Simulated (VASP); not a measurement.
# Sr3AsN (Pm-3m) in VASP: single point with r2SCAN

Aim: the single point of Sr3AsN with r2SCAN.

Program: VASP 6.6.1. These are calculated values, not measurements. Logs are shortened: lines on timing, memory, paths and dates and some standing lists are left out, and cuts for length are marked.

### Step 1. Starting point

It takes space group Pm-3m (No. 221, cubic). Conventional cell: a = 5.086 Å, b = 5.086 Å, c = 5.086 Å, α = 90.00°, β = 90.00°, γ = 90.00°. Sr (site symmetry 4/mmm) is surrounded by 2 N at 2.54 Å. Around As (site symmetry m-3m) lie 12 Sr at 3.60 Å. N (site symmetry m-3m) is surrounded by 6 Sr at 2.54 Å.

The cell comes from a database or a generator and needn't be the stable form of this composition.

### Step 2. Single point, r2SCAN

POSCAR

```
Sr3AsN
1.0
    5.0864437293      0.0000000000      0.0000000000
    0.0000000000      5.0864437293      0.0000000000
    0.0000000000      0.0000000000      5.0864437293
Sr As N
3 1 1
Direct
    0.0000000000      0.5000000000      0.5000000000
    0.5000000000      0.0000000000      0.5000000000
    0.5000000000      0.5000000000      0.0000000000
    0.0000000000      0.0000000000      0.0000000000
    0.5000000000      0.5000000000      0.5000000000
```

INCAR.step1

```
  PREC = Accurate
  ENCUT = 520
  ISMEAR = 0
  SIGMA = 0.02
  LREAL = False
  LASPH = True
  NELM = 100
  NBANDS = 28
  GGA = PE
  ALGO = Normal
  EDIFF = 1E-4
  LWAVE = True
  LCHARG = False
```

INCAR.step2

```
  PREC = Accurate
  ENCUT = 520
  EDIFF = 1E-6
  ISMEAR = 0
  SIGMA = 0.02
  LREAL = False
  LASPH = True
  NELM = 100
  ALGO = Normal
  ISIF = 2
  LWAVE = False
  LCHARG = False
  METAGGA = R2SCAN
  LMIXTAU = True
  NBANDS = 28
  ISTART = 1
```

KPOINTS

```
regular mesh
0
Gamma
  6 6 6
```

Potentials or basis: VASP PAW PBE potentials, release 64 (Sr_sv, As, N).

On the command line:

```
> cat potpaw_PBE.64/Sr_sv/POTCAR potpaw_PBE.64/As/POTCAR potpaw_PBE.64/N/POTCAR > POTCAR
> cp INCAR.step1 INCAR
> mpirun -np 1 vasp_std > vasp.out
> cp INCAR.step2 INCAR
> mpirun -np 1 vasp_std > vasp.out
```

OUTCAR:

```text
PREC = Accurate
   ENCUT = 520
   EDIFF = 1E-6
   ISMEAR = 0
   LREAL = False
   LASPH = True
   NELM = 100
   ISIF = 2
   METAGGA = R2SCAN
   ISTART = 1

 ion  position               nearest neighbor table
   1  0.000  0.500  0.500-   5 2.54   5 2.54   4 3.60   2 3.60   3 3.60   4 3.60   2 3.60   4 3.60
                             4 3.60   2 3.60   3 3.60   3 3.60   3 3.60   2 3.60
   2  0.500  0.000  0.500-   5 2.54   5 2.54   4 3.60   1 3.60   3 3.60   4 3.60   1 3.60   3 3.60
                             3 3.60   3 3.60   1 3.60   4 3.60   4 3.60   1 3.60
   3  0.500  0.500  0.000-   5 2.54   5 2.54   4 3.60   1 3.60   1 3.60   2 3.60   2 3.60   2 3.60
                             4 3.60   2 3.60   1 3.60   4 3.60   1 3.60   4 3.60
   4  0.000  0.000  0.000-   1 3.60   2 3.60   3 3.60   1 3.60   2 3.60   1 3.60   3 3.60   1 3.60
                             2 3.60   3 3.60   2 3.60   3 3.60
   5  0.500  0.500  0.500-   1 2.54   2 2.54   3 2.54   3 2.54   2 2.54   1 2.54

  LATTYP: Found a simple cubic cell.
 ALAT       =     5.0864437293

  Lattice vectors:

 A1 = (   5.0864437293,   0.0000000000,   0.0000000000)
 A2 = (   0.0000000000,   5.0864437293,   0.0000000000)
 A3 = (   0.0000000000,   0.0000000000,   5.0864437293)

Analysis of symmetry for initial positions (statically):
=====================================================================
 Subroutine PRICEL returns:
 Original cell was already a primitive cell.

 Routine SETGRP: Setting up the symmetry group for a
 simple cubic supercell.

 Subroutine GETGRP returns: Found 48 space group operations
 (whereof 48 operations were pure point group operations)
 out of a pool of 48 trial point group operations.

The static configuration has the point symmetry O_h .

Analysis of symmetry for dynamics (positions and initial velocities):
=====================================================================
 Subroutine PRICEL returns:
 Original cell was already a primitive cell.

 Routine SETGRP: Setting up the symmetry group for a
 simple cubic supercell.

 Subroutine GETGRP returns: Found 48 space group operations
 (whereof 48 operations were pure point group operations)
 out of a pool of 48 trial point group operations.

The dynamic configuration has the point symmetry O_h .

 Subroutine INISYM returns: Found 48 space group operations
 (whereof 48 operations are pure point group operations),
 and found     1 'primitive' translations

----------------------------------------------------------------------------------------

                                     Primitive cell

  volume of cell :     131.5960

  direct lattice vectors                    reciprocal lattice vectors
     5.086443729  0.000000000  0.000000000     0.196601015  0.000000000  0.000000000
     0.000000000  5.086443729  0.000000000     0.000000000  0.196601015  0.000000000
     0.000000000  0.000000000  5.086443729     0.000000000  0.000000000  0.196601015

  length of vectors
     5.086443729  5.086443729  5.086443729     0.196601015  0.196601015  0.196601015

  position of ions in fractional coordinates (direct lattice)
     0.000000000  0.500000000  0.500000000
     0.500000000  0.000000000  0.500000000
     0.500000000  0.500000000  0.000000000
     0.000000000  0.000000000  0.000000000
     0.500000000  0.500000000  0.500000000

  ion indices of the primitive-cell ions
   primitive index   ion index
                 1           1
                 2           2
                 3           3
                 4           4
                 5           5

----------------------------------------------------------------------------------------

 KPOINTS: regular mesh

Automatic generation of k-mesh.
 Grid dimensions read from file:
 generate k-points for:    6    6    6

 Generating k-lattice:

  Cartesian coordinates                     Fractional coordinates (reciprocal lattice)
     0.032766836  0.000000000  0.000000000     0.166666667  0.000000000  0.000000000
     0.000000000  0.032766836  0.000000000     0.000000000  0.166666667  0.000000000
     0.000000000  0.000000000  0.032766836     0.000000000  0.000000000  0.166666667

  Length of vectors
     0.032766836  0.032766836  0.032766836

  Shift w.r.t. Gamma in fractional coordinates (k-lattice)
     0.000000000  0.000000000  0.000000000

 Subroutine IBZKPT returns following result:
 ===========================================

 Found     20 irreducible k-points:

 Following reciprocal coordinates:
            Coordinates               Weight
  0.000000  0.000000  0.000000      1.000000
  0.166667  0.000000  0.000000      6.000000
  0.333333  0.000000  0.000000      6.000000
  0.500000  0.000000  0.000000      3.000000
  0.166667  0.166667  0.000000     12.000000
  0.333333  0.166667  0.000000     24.000000
[... 12 lines left out ...]
  0.500000  0.500000  0.333333      6.000000
  0.500000  0.500000  0.500000      1.000000
   k-points           NKPTS =     20   k-points in BZ     NKDIM =     20   number of bands    NBANDS=     28
   number of dos      NEDOS =    301   number of ions     NIONS =      5
   total plane-waves  NPLWV =  64000
   dimension x,y,z NGX =    40 NGY =   40 NGZ =   40
   dimension x,y,z NGXF=    80 NGYF=   80 NGZF=   80
   ions per type =               3   1   1
   NGX,Y,Z   is equivalent  to a cutoff of  13.07, 13.07, 13.07 a.u.
   NGXF,Y,Z  is equivalent  to a cutoff of  26.15, 26.15, 26.15 a.u.
 SYSTEM =  unknown system
   PREC   = accura    normal or accurate (medium, high low for compatibility)
   ISTART =      1    job   : 0-new  1-cont  2-samecut
   ICHARG =      0    charge: 1-file 2-atom 10-const
   ISPIN  =      1    spin polarized calculation?
   LNONCOLLINEAR =      F non collinear calculations
   LSORBIT =      F    spin-orbit coupling
   LASPH  =      T    aspherical Exc in radial PAW
   ENCUT  =  520.0 eV  38.22 Ry    6.18 a.u.   9.46  9.46  9.46*2*pi/ulx,y,z
   NELM   =    100;   NELMIN=  2; NELMDL=  0     # of ELM steps
   EDIFF  = 0.1E-05   stopping-criterion for ELM
   LREAL  =      F    real-space projection
   EDIFFG = 0.1E-04   stopping-criterion for IOM
   NSW    =      0    number of steps for IOM
   IBRION =     -1    ionic relax: 0-MD 1-quasi-New 2-CG
   NFREE  =      0    steps in history (QN), initial steepest desc. (CG)
   ISIF   =      2    stress and relaxation
   ISYM   =      2    0-nonsym 1-usesym 2-fastsym
   POTIM  = 0.5000    time-step for ionic-motion
   TEBEG  =    0.0;   TEEND  =   0.0 temperature during run
   PSTRESS=    0.0 pullay stress
   NELECT =      40.0000    total number of electrons
   NUPDOWN=      -1.0000    fix difference up-down
   EMIN   =  10.00;   EMAX   =-10.00  energy-range for DOS
   EFERMI =   0.00;   METHOD = LEGACY
   ISMEAR =     0;   SIGMA  =   0.02  broadening in eV -4-tet -1-fermi 0-gaus
   EFERMI_NEDOS =   21; number of points for ismear=-14 and -15
   IALGO  =     38    algorithm
   IMIX   =      4    mixing-type and parameters
     AMIX     =   0.40;   BMIX     =  1.00
     AMIX_MAG =   1.60;   BMIX_MAG =  1.00
  volume/ion in A,a.u.               =      26.32       177.61
  Fermi-wavevector in a.u.,A,eV,Ry     =   1.100729  2.080077 16.484891  1.211605
  Thomas-Fermi vector in A             =   2.237145
   LORBIT       =      0    0 simple, 1 ext, 2 COOP (PROOUT), +10 PAW based schemes
   METAGGA = R2SCAN    functional components
   LHFCALC =     F    Hartree Fock is set to
   AEXX    =    0.0000 exact exchange contribution
   IVDW    =     0    specifies the selected vdW correction
   LEPSILON=     F    determine dielectric tensor
   LRPA    =     F    only Hartree local field effects (RPA)
 non-spin polarized calculation
 Gauss-broadening in eV      SIGMA  =   0.02
  energy-cutoff  :      520.00
  volume of cell :      131.60
 maximum number of plane-waves:      3596
 NGX is ok and might be reduce to    40
   NGX = 19   NGY = 19   NGZ = 19

 number of electron      40.0000001 magnetization

 Free energy of the ion-electron system (eV)
  ---------------------------------------------------
  ext. energy  EPLUGINS =         0.00000000
  ---------------------------------------------------
  free energy    TOTEN  =       -74.53401434 eV

  energy without entropy =      -74.53401434  energy(sigma->0) =      -74.53401434

 E-fermi :   3.1739     XC(G=0):  -9.5525

 val. band max:        2.9645123683   @ k =   0.0000   0.0000   0.0000
 cond. band min:       3.7212298272   @ k =   0.0000   0.0000   0.0000
 fundamental gap:      0.7567174589
 Fermi energy:         3.1738501954

 k-point     1 :       0.0000    0.0000    0.0000
  band No.  band energies     occupation
      1     -33.4169      2.00000
      2     -33.2818      2.00000
      3     -33.2818      2.00000
      4     -15.1751      2.00000
      5     -15.1751      2.00000
      6     -15.1751      2.00000
[... 20 lines left out ...]
     27       8.1329      0.00000
     28       8.1329      0.00000

 k-point     2 :       0.1667    0.0000    0.0000
  band No.  band energies     occupation
      1     -33.4089      2.00000
      2     -33.2897      2.00000
      3     -33.2817      2.00000
      4     -15.1558      2.00000
      5     -15.1503      2.00000
      6     -15.1503      2.00000
[... 20 lines left out ...]
     27       7.7982      0.00000
     28       8.3528      0.00000

 k-point     3 :       0.3333    0.0000    0.0000
  band No.  band energies     occupation
      1     -33.3882      2.00000
      2     -33.3099      2.00000
      3     -33.2815      2.00000
      4     -15.0917      2.00000
      5     -15.0885      2.00000
      6     -15.0885      2.00000
[... 20 lines left out ...]
     27       7.1256      0.00000
     28       8.7809      0.00000

 k-point     4 :       0.5000    0.0000    0.0000
  band No.  band energies     occupation
      1     -33.3719      2.00000
      2     -33.3261      2.00000
      3     -33.2814      2.00000
      4     -15.0433      2.00000
      5     -15.0433      2.00000
      6     -15.0170      2.00000
[... 20 lines left out ...]
     27       7.4170      0.00000
     28       8.1218      0.00000

 k-point     5 :       0.1667    0.1667    0.0000
  band No.  band energies     occupation
      1     -33.4013      2.00000
      2     -33.2928      2.00000
      3     -33.2859      2.00000
      4     -15.1949      2.00000
      5     -15.1256      2.00000
      6     -15.0818      2.00000
[... 20 lines left out ...]
     27       7.7642      0.00000
     28       8.4139      0.00000

 k-point     6 :       0.3333    0.1667    0.0000
  band No.  band energies     occupation
      1     -33.3816      2.00000
      2     -33.3104      2.00000
      3     -33.2873      2.00000
      4     -15.1826      2.00000
      5     -15.0639      2.00000
      6     -15.0183      2.00000
[... 339 lines left out ...]
      5     -15.1445      2.00000
      6     -15.1318      2.00000
[... 20 lines left out ...]
     27       7.6874      0.00000
     28       8.3223      0.00000

 k-point    18 :       0.5000    0.3333    0.3333
  band No.  band energies     occupation
      1     -33.3368      2.00000
      2     -33.3253      2.00000
      3     -33.3142      2.00000
      4     -15.5645      2.00000
      5     -15.1844      2.00000
      6     -15.1626      2.00000
[... 20 lines left out ...]
     27       7.4439      0.00000
     28       8.3659      0.00000

 k-point    19 :       0.5000    0.5000    0.3333
  band No.  band energies     occupation
      1     -33.3254      2.00000
      2     -33.3251      2.00000
      3     -33.3251      2.00000
      4     -15.6381      2.00000
      5     -15.2119      2.00000
      6     -15.1704      2.00000
[... 20 lines left out ...]
     27       7.1733      0.00000
     28       8.2579      0.00000

 k-point    20 :       0.5000    0.5000    0.5000
  band No.  band energies     occupation
      1     -33.3250      2.00000
      2     -33.3250      2.00000
      3     -33.3250      2.00000
      4     -15.7163      2.00000
      5     -15.2087      2.00000
      6     -15.2087      2.00000
[... 20 lines left out ...]
     27       7.0050      0.00000
     28       8.6970      0.00000

------------------------ aborting loop because EDIFF is reached ----------------------------------------

  FORCE on cell =-STRESS in cart. coord.  units (eV):
  Direction    XX          YY          ZZ          XY          YZ          ZX
  --------------------------------------------------------------------------------------
  -------------------------------------------------------------------------------------
  Total        0.2304806      0.2304806      0.2304806      0.0000000      0.0000000     -0.0000000
  in kB        2.8060944      2.8060944      2.8060944      0.0000000      0.0000000     -0.0000000
  external PRESSURE =       2.8060944 kB  Pullay stress =       0.0000000 kB

 VOLUME and BASIS-vectors are now :
 -----------------------------------------------------------------------------
  energy-cutoff  :      520.00
  volume of cell :      131.60
      direct lattice vectors                 reciprocal lattice vectors
     5.086443729  0.000000000  0.000000000     0.196601015  0.000000000  0.000000000
     0.000000000  5.086443729  0.000000000     0.000000000  0.196601015  0.000000000
     0.000000000  0.000000000  5.086443729     0.000000000  0.000000000  0.196601015

 POSITION                                       TOTAL-FORCE (eV/Angst)
 -----------------------------------------------------------------------------------
      0.00000      2.54322      2.54322         0.000000      0.000000      0.000000
      2.54322      0.00000      2.54322         0.000000      0.000000      0.000000
      2.54322      2.54322      0.00000         0.000000      0.000000      0.000000
      0.00000      0.00000      0.00000         0.000000      0.000000      0.000000
      2.54322      2.54322      2.54322         0.000000      0.000000      0.000000
 -----------------------------------------------------------------------------------
    total drift:                                0.000000     -0.000000     -0.000000

  FREE ENERGIE OF THE ION-ELECTRON SYSTEM (eV)
  ---------------------------------------------------
  free  energy   TOTEN  =       -74.5340143396 eV

  energy  without entropy=      -74.5340143396  energy(sigma->0) =      -74.53401434
```

Wall time 4.8 min (1 thread of AMD EPYC 7R13 (Zen 3), shared host); peak memory 0.26 GiB.

Results:

```yaml
Free_energy: -74.5340 eV
Pressure: 0.3 GPa
Band_gap_on_the_k_mesh: 0.76 eV, direct
```

Caveat: the PAW data sets were made with another functional, which shifts forces and pressure a little. A k mesh can miss the band edges.
